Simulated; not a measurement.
# MoSe2: how well frozen cores do, part 2 of 2

Does the method matter for MoSe2? The same cell, functional and mesh are run with full-potential LAPW, frozen-core PAW and datasets made for this crystal.

DFT PBEsol; a database cell (COD). «Crystal datasets» are all-electron PAW datasets made for this crystal. Earlier steps stand in the parts before.

## (3) Frozen-core PAW

Contents of input.yaml:

```yaml
crystal:
  lattice:
    - [1.6460009463, 0.9503190894, 6.464]
    - [-1.6460009463, 0.9503190894, 6.464]
    - [0.0, -1.9006381789, 6.464]
  atoms:
    - { symbol: Mo, position: [0.6667, 0.6667, 0.6667] }
    - { symbol: Se, position: [0.2503666667, 0.2503666667, 0.2503666667] }
    - { symbol: Se, position: [0.4167, 0.4167, 0.4167] }
kpoints:
  mp_grid: { grid: [14, 14, 14] }
  band_path:
    path:
      - [0.0, 0.0, 0.0]
      - [-0.5, -0.5, -0.5]
      - [-0.5, -0.1810760353, -0.8189239647]
      - [-0.1810760353, 0.1810760353, -0.5]
      - [0.0, 0.0, -0.5]
      - [0.0, 0.0, 0.0]
      - [0.0, 0.3405380176, -0.3405380177]
      - [-0.3405380177, 0.0, -0.6594619824]
      - [-0.5, 0.0, -0.5]
    npoints: 14
scf:
  occupations: { method: fermi_dirac, width: 0.08 }
hamiltonian:
  xc: pbesol
  pseudopotentials: { kind: paw }
output:
  forces: true
  stress: true
  eigenvalues: true
  efg: { contact_densities: true }
  populations: true
  bader: true
  dos: { projected: true, de: 0.2, e_range: [-14, 8] }
  write_density: true
  write_potential: true
  elf: true
  volumetric_format: npy
```

On the command line:

```bash
$ dft run input.yaml --threads 1 --pin off --max-ram 4096MiB --backend cpu --events-out ev --progress --plain --runs-dir out
```

The log of the run:

```text
basis.fft_grid_basis auto: the FFT boxes are laid along the combinations [[1, -1, 0], [0, 1, 0], [0, -1, 1]] of the cell's own vectors, 3.292, 6.738 and 3.292 Å long. The dense box has 24×48×24 points. Along the cell's own vectors, as sized, it would have 48×48×48, 4.00 times as many. Of the 6 symmetry operations that the crystal satisfies within crystal.symmetry.tolerance (time reversal apart; of a slab, those that keep its plane) the dense box along the cell's own vectors carries 6, and the one as laid loses 4 of those. basis.fft_grid_basis: typed keeps the cell's own vectors: state it where this run's energies or levels are differenced outside the engine with another run's, or held beside a run that keeps those vectors. Those combinations have planes normal to reciprocal vector 3, as the cell's own vectors have. Each planar average written beside output.write_density, output.write_potential has a row for each plane of the box: 24. The volumetric files lie along those combinations, not along the cell's own vectors: a cube or XSF file states them, and fields.json those of NumPy files.
Mo: output.efg is read without spin–orbit coupling, which moves field gradients at and beside such atoms by some per cent and up to a factor of two; PAW files take it under magnetization.noncollinear and magnetization.spin_orbit
Engine: dft
Pseudopotentials: kind: paw
Pseudopotential: Mo, paw, valence charge 14, recommended cutoff 420 eV (normal)
Pseudopotential: Se, paw, valence charge 16, recommended cutoff 420 eV (normal)
Functional definition: PBEsol
  exchange = pbesol_x
  correlation = pbesol_c
Crystal: 3 atoms, lattice volume = 60.667 Å³
Basis set: ecut = 420 eV, 1209 PW (Γ), FFT grids on a1−a2, a2, −a2+a3, exchange–correlation on 48×96×48 points (8 copies of the dense FFT grid, shifted against one another)
Bands: 28, of which v1, the nominal top of the filled ones, is band 23 counted from 1 (22 counted from 0)
Symmetry: 6 space group operations
Space group: R3m (ITA 160), of the structure as read, at distance tolerance 3.9e-5 Å
k-points: 288 of 2744 (time reversal used)
Non-local potential: Mo, projectors of the file, l = 0: 3, l = 1: 2, l = 2: 2, l = 3: 1
Non-local potential: Se, projectors of the file, l = 0: 2, l = 1: 2, l = 2: 3, l = 3: 1
PAW form: soft (Blöchl's): semilocal exchange-correlation on the pseudo side does not see the compensation charge
PAW frozen core: Mo, regenerated for the run's functional, and the local potential with it (the file was generated under x = pbe(κ = 0.804, μ = 0.2195149727645171), c = pbe(β = 0.06672455060314922))
PAW frozen core: Se, regenerated for the run's functional, and the local potential with it (the file was generated under x = pbe(κ = 0.804, μ = 0.2195149727645171), c = pbe(β = 0.06672455060314922))
PAW one-centre angular grid: Mo, 590 points (default); XC on 64 Gauss nodes
PAW one-centre angular grid: Se, 590 points (default); XC on 64 Gauss nodes
Initial density: superposition of atomic densities (neutral atoms: chi_scale 0, normalization atom), corrected by the library's trained network
Initial wavefunctions: pseudopotential atomic-orbital guess
Functional: x = pbesol(κ = 0.804, μ = 0.12345679012345678), c = pbesol(β = 0.046)
SCF iter   1: F=—  HF=-15747.997001 eV  |F-HF|=—  |Δ(HF+E_count)|=         —  Δρ=5.41e-3  dr2=7.32e-3  ethr=1.77e-3  ⟨swp⟩=5.6  Hψ=31887  notcnv=0
preconditioner: auto → Resta (q_TF=auto, 2.605 Å⁻¹)  ε∞=6.3  [insulator: Δε(μ)=0.899 eV  Ē_g=8.773 eV  σ=0.080 eV  W_gap=0.99  n_scr=22 (ndim 8)  ℏωp=20.2 eV  f_vac=0.063  D(μ)=0.00/eV (n_scr^D=0)  ε∞_Penn≈6.3]
SCF iter   2: F=—  HF=-15747.999045 eV  |F-HF|=—  |Δ(HF+E_count)|=   2.04e-3  Δρ=2.98e-3  dr2=1.99e-3  ethr=1.59e-5  ⟨swp⟩=2.2  Hψ=14324  notcnv=0
SCF iter   3: F=—  HF=-15748.000018 eV  |F-HF|=—  |Δ(HF+E_count)|=   9.73e-4  Δρ=1.28e-3  dr2=5.32e-4  ethr=4.33e-6  ⟨swp⟩=2.0  Hψ=9086  notcnv=0
SCF iter   4: F=—  HF=-15748.000213 eV  |F-HF|=—  |Δ(HF+E_count)|=   1.95e-4  Δρ=2.41e-4  dr2=4.24e-5  ethr=1.16e-6  ⟨swp⟩=3.0  Hψ=14525  notcnv=0
SCF iter   5: F=—  HF=-15748.000210 eV  |F-HF|=—  |Δ(HF+E_count)|=   2.94e-6  Δρ=8.41e-5  dr2=7.49e-6  ethr=9.21e-8  ⟨swp⟩=2.0  Hψ=14400  notcnv=0
SCF iter   6: F=—  HF=-15748.000212 eV  |F-HF|=—  |Δ(HF+E_count)|=   1.71e-6  Δρ=1.74e-5  dr2=3.06e-7  ethr=1.63e-8  ⟨swp⟩=2.0  Hψ=10020  notcnv=0
SCF iter   7: F=-15748.000212 eV  HF=-15748.000212 eV  |F-HF|=1.26e-8  |Δ(HF+E_count)|=   2.16e-7  Δρ=4.90e-6  dr2=3.24e-8  ethr=2.17e-10  ⟨swp⟩=9.2  Hψ=59682  notcnv=0
SCF 1 converged in 7 iterations: F = -15748.000212 eV  dr2 = 3.24e-8
  Residual-converged pass: ⟨swp⟩=1.0  Hψ=9216  notcnv=0  max |occ|·‖R‖ = 7.0e-9 eV (tolerance 1.0e-8 eV)  dr2=3.24e-8  dr2_onsite=2.76e-8  max |Δocc| = 1.7e-12
NSCF: frozen V_eff on 113 k-points
SCF converged after 7 iterations
Free energy (F): -15748.000212 eV
Harris-Foulkes:  -15748.000212 eV  (|F-HF|=1.26e-8)
Internal energy: -15748.000079 eV  (E = F + TS)
E sigma→0 (E₀):  -15748.000145 eV
Entropy (-TS):   -0.000134 eV (-0.045 meV/atom)
Fermi energy:    12.732598 eV
--- Per-component energies (eV) ---
  E_band       = -823.831969
  E_kinetic    = 681.927764
  E_local      = -6103.991736  (includes V_loc(G=0)·N_el)
  E_nonlocal   = -1039.751993
  E_hartree    = 2887.553137
  E_xc         = -390.928199
  E_vxc        = -427.106509  (∫ρ·V_xc dr)
  E_paw        = -6879.855221  (= ΣΔE_a)
  E_vpaw       = 289.979568  (= ΣTr[D̂ρ^β])
  E_aug_tail   = -0.001152  (compensation charges beyond the density's cutoff)
  E_ewald      = -4905.178879
  E_core_change = 2.226200  (= ΣΔE_core)
  E_smearing   = -0.000134  (= −TS)
  E_closure    = 0.000000  (closes the sum)
  Σ components = -15748.000212   (vs F -15748.000212, Δ=0.00e0)
--- Forces (eV/Å), atoms counted from 1 ---
  atom   1  Mo     0.00000000    -0.00000000     0.10800195
  atom   2  Se     0.00000000     0.00000000    -0.81232675
  atom   3  Se     0.00000000    -0.00000000     0.70424835
  max |Σ_I F_I| component: 7.65e-5 eV/Å
--- Stress (GPa, compression-positive) ---
        1.086852       0.000000       0.000000
        0.000000       1.086852      -0.000000
       -0.000000      -0.000000       6.478043
  P = ⅓ Tr σ = 2.8839 GPa (28.839 kbar)
--- PAW observables at the nuclei: V_zz in 10²¹ V/m², potentials from the cell's mean, atoms counted from 1 ---
  atom   1  Mo V_zz =    -8.062218   η = 0.0000   by run symmetry: allowed
            electrostatic potential = -6352.650401 V   contact ρ = 594300.795113 e/Å³
  atom   2  Se V_zz =   -11.234958   η = 0.0000   by run symmetry: allowed
            electrostatic potential = -4713.909669 V   contact ρ = 262403.142001 e/Å³
  atom   3  Se V_zz =   -11.395687   η = 0.0000   by run symmetry: allowed
            electrostatic potential = -4713.906493 V   contact ρ = 262403.201039 e/Å³
--- Band table (eV; the first three rows and the last of 288) ---
  k-point 0: bands = ["-48.8230", "-35.5513", "-35.5513", "-35.5488", "-35.5488", "-35.5117", "-35.5117", "-35.5081", "-35.5081", "-35.4955", "-35.4905", "-23.0291", "-22.8448", "-22.8448", "-2.7004", "-1.2197", "5.7088", "9.4530", "9.4530", "10.5132", "10.5132", "11.2753", "11.4961", "14.7472", "14.7472", "15.2284", "15.2284", "17.4280"]
  k-point 1: bands = ["-48.8217", "-35.5513", "-35.5511", "-35.5488", "-35.5486", "-35.5117", "-35.5117", "-35.5081", "-35.5081", "-35.4954", "-35.4904", "-23.0259", "-22.8589", "-22.8480", "-2.6268", "-1.1891", "5.7995", "9.2724", "9.5278", "10.2065", "10.3915", "11.2628", "11.6611", "14.5883", "14.8364", "14.8602", "15.1196", "17.8726"]
  k-point 2: bands = ["-48.8184", "-35.5512", "-35.5505", "-35.5488", "-35.5480", "-35.5118", "-35.5118", "-35.5084", "-35.5082", "-35.4951", "-35.4901", "-23.0170", "-22.8983", "-22.8568", "-2.4132", "-1.1002", "6.0518", "8.8107", "9.6087", "9.7427", "10.0867", "11.2377", "11.6606", "14.1363", "14.4930", "14.8268", "15.1473", "18.7077"]
  k-point 287: bands = ["-48.8230", "-35.5513", "-35.5513", "-35.5488", "-35.5488", "-35.5117", "-35.5117", "-35.5080", "-35.5080", "-35.4953", "-35.4906", "-23.0292", "-22.8448", "-22.8448", "-2.4726", "-1.5854", "6.7170", "9.0560", "9.4382", "9.4382", "10.5389", "10.5389", "12.3910", "14.8528", "14.8528", "15.0906", "15.0906", "17.8365"]
--- Löwdin populations: 3 sites ---
  site symbol       q [e]
     0     Mo     13.7953
     1     Se     16.0169
     2     Se     16.0142
  spilling = 0.003774 (of n_electrons = 46.000000)
--- Bader charges: 3 sites ---
  site symbol  charge [e]  shift [e]
     0     Mo      0.9456     0.0010
     1     Se     -0.4748     0.0005
     2     Se     -0.4708     0.0005
  estimated error of the sums over rays = 8.0e-4 e
```

Wall time 2.1 min (1 thread of Arm Neoverse V1, shared host); peak memory 0.7 GiB.

Result: pressure 2.88 GPa; gap 0.86 eV, indirect from T to H0–L; largest force 0.812 eV/Å; Vzz Mo1 -8.06 (η = 0.00), Se2 -11.23 (η = 0.00), Se3 -11.40 (η = 0.00) (10²¹ V/m²).

| atom | Bader charge (e) | basin volume (Å³) |
| --- | --- | --- |
| Mo1 | +0.95 | 13.73 |
| Se2 | -0.47 | 23.48 |
| Se3 | -0.47 | 23.45 |

The fields are shown in the conventional cell of this run's space group, carried over from its grid by interpolation.

Density in a lattice plane of the grid's cell (edges 3.29 and 19.39 Å, at 0.000 of the third edge), which holds Mo and Se.

Ten even steps from ' ' (0.02 e/Å³) to '@' (41.66 e/Å³):
```
            
            
            
            
            
            
..          
            
            
            
            
==          
            
            
@@..      ..
            
            
            
            
            
```
Columns run along the first of these edges and rows up along the second, over one cell in 6 and 20 even steps from the bottom left corner. Atoms in the plane (fractional): Mo at (0.00, 0.67), Se at (0.00, 0.25), Se at (1.00, 0.42).

ELF in the same plane.

Ten even steps from ' ' (0.01) to '@' (0.89):
```
..::++##++::
  ::##%%##::
    ......  
    ==**==  
::--######--
%%==--++--==
**##::--::##
::--######--
  ..**%%**..
--..      ..
@@@@**  **@@
::####::####
----::::::--
****--..--**
  **##..##**
@@@@==  ==@@
    ..--..  
  ::##%%##::
..::++##++::
==--::--::--
```
Columns run along the first of these edges and rows up along the second, over one cell in 6 and 20 even steps from the bottom left corner. Atoms in the plane (fractional): Mo at (0.00, 0.67), Se at (0.00, 0.25), Se at (1.00, 0.42).

Both are smooth fields of the valence electrons: close to the nuclei they are not physical.

Outside the cores ELF peaks at 0.89 beside Se, off the lines to its neighbours, 0.9 Å from Se; 0.79 on the Se–Mo line, 0.9 Å from Se; 0.78 in the shell around Se, 0.8 Å from Se.

## (4) Datasets made for this crystal

input.yaml: that of step 3 with these lines changed.

```diff
@@ -22,3 +22,3 @@
       - [-0.5, 0.0, -0.5]
-    npoints: 14
+    npoints: 8
 scf:
@@ -27,3 +27,3 @@
   xc: pbesol
-  pseudopotentials: { kind: paw }
+  pseudopotentials: { kind: all_electron, datasets: crystal }
 output:
@@ -33,8 +33 @@
   efg: { contact_densities: true }
-  populations: true
-  bader: true
-  dos: { projected: true, de: 0.2, e_range: [-14, 8] }
-  write_density: true
-  write_potential: true
-  elf: true
-  volumetric_format: npy
```

On the command line:

```bash
$ dft run input.yaml --threads 1 --pin off --max-ram 4096MiB --backend cpu --events-out ev --progress --plain --runs-dir out
```

The log of the run (excerpt; [...] marks lines left out):

```text
[...]
band count auto-derived: 15 (N_el = 18.0; filled up to band 9; 13 by the electrons, moments and atoms)
Mo: output.efg is read without spin–orbit coupling, which moves field gradients at and beside such atoms by some per cent and up to a factor of two; PAW files take it under magnetization.noncollinear and magnetization.spin_orbit
[...]
[... 1 set-up line as earlier in the session ...]
Pseudopotential: Mo, paw, valence charge 14, recommended cutoff 300 eV (normal), Koelling and Harmon's equation, gaussian nucleus
Pseudopotential: Se, paw, valence charge 16, recommended cutoff 300 eV (normal), Koelling and Harmon's equation, gaussian nucleus
[... 1 set-up line as earlier in the session ...]
[...]
Crystal: 3 atoms, lattice volume = 60.667 Å³
Basis set: ecut = 300 eV, 733 PW (Γ), FFT grids on a1−a3, a2−a3, a3, exchange–correlation on 40×40×80 points (8 copies of the dense FFT grid, shifted against one another)
[...]
        1.097671       0.000000      -0.000000
        0.000000       1.097671      -0.000000
        0.000000      -0.000000       6.484658
  P = ⅓ Tr σ = 2.8933 GPa (28.933 kbar)
  It holds what live shells' own plane waves past their cutoff add
--- PAW observables at the nuclei: V_zz in 10²¹ V/m², potentials from the cell's mean, atoms counted from 1 ---
  atom   1  Mo V_zz =    -8.130525   η = 0.0000   by run symmetry: allowed
            electrostatic potential = -6350.872215 V   contact ρ = 594349.293000 e/Å³
  atom   2  Se V_zz =   -11.385784   η = 0.0000   by run symmetry: allowed
            electrostatic potential = -4712.246071 V   contact ρ = 262471.099003 e/Å³
  atom   3  Se V_zz =   -11.548783   η = 0.0000   by run symmetry: allowed
            electrostatic potential = -4712.245797 V   contact ρ = 262471.159614 e/Å³
--- Band table (eV; the first three rows and the last of 288) ---
  k-point 0: bands = ["-1.6176", "-0.1375", "6.7888", "10.5353", "10.5353", "11.5949", "11.5949", "12.3569", "12.5763", "15.8292", "15.8292", "16.3116", "16.3116"]
[...]
```

Run time: 2.1 min. Hardware: 1 thread of Arm Neoverse V1, shared host; peak memory 1.4 GiB.

In short: pressure 2.89 GPa; gap 0.86 eV, indirect from T to S0–S2; largest force 0.813 eV/Å; Vzz Mo1 -8.13 (η = 0.00), Se2 -11.39 (η = 0.00), Se3 -11.55 (η = 0.00) (10²¹ V/m²).

| atom | contact density (e/Å³) |
| --- | --- |
| Mo1 | 594349.3 |
| Se2 | 262471.1 |
| Se3 | 262471.2 |

## (5) Side by side

Highest filled and lowest empty level at the labelled points (eV from each run's valence-band top):

| point | LAPW top | LAPW bottom | PAW top | PAW bottom | crystal datasets top | crystal datasets bottom |
| --- | --- | --- | --- | --- | --- | --- |
| Γ | -0.90 | 2.36 | -0.89 | 2.36 | -0.90 | 2.36 |
| T | 0.00 | 2.46 | 0.00 | 2.46 | 0.00 | 2.46 |
| H2 | -0.60 | 0.90 | -0.60 | 0.89 | -0.60 | 0.90 |
| H0 | -0.60 | 0.90 | -0.60 | 0.89 | -0.60 | 0.90 |
| L | -1.22 | 1.39 | -1.22 | 1.39 | -1.22 | 1.39 |
| Γ | -0.90 | 2.36 | -0.89 | 2.36 | -0.90 | 2.36 |
| S0 | -0.58 | 0.87 | -0.59 | 0.87 | -0.58 | 0.87 |
| S2 | -0.58 | 0.87 | -0.59 | 0.87 | -0.58 | 0.87 |
| F | -1.20 | 1.35 | -1.20 | 1.35 | -1.20 | 1.35 |

```
          method  pressure (GPa)  gap (eV)  largest force (eV/Å)  Vzz Mo1 (10²¹ V/m²)  Vzz Se2 (10²¹ V/m²)  Vzz Se3 (10²¹ V/m²)  SCF cycles, by the record's count
            LAPW            2.89      0.86                 0.813                    –                    –                    –                                 11
             PAW            2.88      0.86                 0.812                -8.06               -11.23               -11.40                                  7
crystal datasets            2.89      0.86                 0.813                -8.13               -11.39               -11.55                                 12
```

## (6) Summary of results

The summary covers parts 1 to 2.

| quantity | value |
| --- | --- |
| pressure | LAPW 2.89, PAW 2.88, crystal datasets 2.89 GPa |
| gap (LAPW) | 0.86 eV, indirect from T to H0–L |
| largest force | LAPW 0.813, PAW 0.812, crystal datasets 0.813 eV/Å |
| Bader charges (PAW) | Mo1 +0.95, Se2 -0.47, Se3 -0.47 e |
| highest ELF (PAW) | 0.89, 0.86 Å from Se |

The pressure of 2.9 GPa pushes the cell to expand, with the atoms held in place. The gap is 0.86 eV, indirect from T to H0–L. It is the Kohn-Sham gap of a semilocal functional, which mostly lies below the gap found in experiment. The top eV of the valence band is mostly Mo 4d (60 % of the projected weight). The projection holds only the free atom's occupied shells (Mo 5s, Mo 4d, Se 4s, Se 4p in this range). The field gradient at Se3, the largest by crystal datasets, is -11.40 by PAW and -11.55 by crystal datasets (10²¹ V/m²), within 5 %. No spin–orbit coupling: at heavy atoms the gradients can be off by tens of per cent for that reason. PAW lies less than 0.01 GPa from LAPW in pressure and less than 0.01 eV in the gap. The forces differ by at most 1 meV/Å in a component, on a largest force of 0.813 eV/Å. The price, with the outputs that each input asks for: 11 min for LAPW against 2.1 min for PAW, about 5 to one.
